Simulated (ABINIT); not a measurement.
The system is CaSi2.

```
CELL_PARAMETERS angstrom
1.91913 1.10801 5.27851
-1.91913 1.10801 5.27851
0.00000 -2.21602 5.27851
ATOMIC_POSITIONS crystal
Ca 0.00000 0.00000 0.00000
Si 0.19684 0.19684 0.19684
Si 0.80316 0.80316 0.80316
```

The cell is a database's computed one.

Program: ABINIT 10.8.3 (patched build). Alike in all runs: potentials or basis JTH PAW PBE v2.0; no spin polarisation; cell as given; cutoff (eV) 517; smearing fermi-dirac 0.05 eV. Hardware: 1 thread of Arm Neoverse V2, on a shared host.

Q: Order these runs on this cell by their wall time, lowest first.
A. task single point; level PBEsol; k mesh 5 × 5 × 5; mesh quality coarse
B. task band structure; level SOGGA; k mesh 8 × 8 × 8; mesh quality not flagged
C. task single point; level PBEsol; k mesh 3 × 3 × 3; mesh quality coarse

A: C (29 s), A (61 s), B (190 s).

Caveats: some runs use coarse meshes.
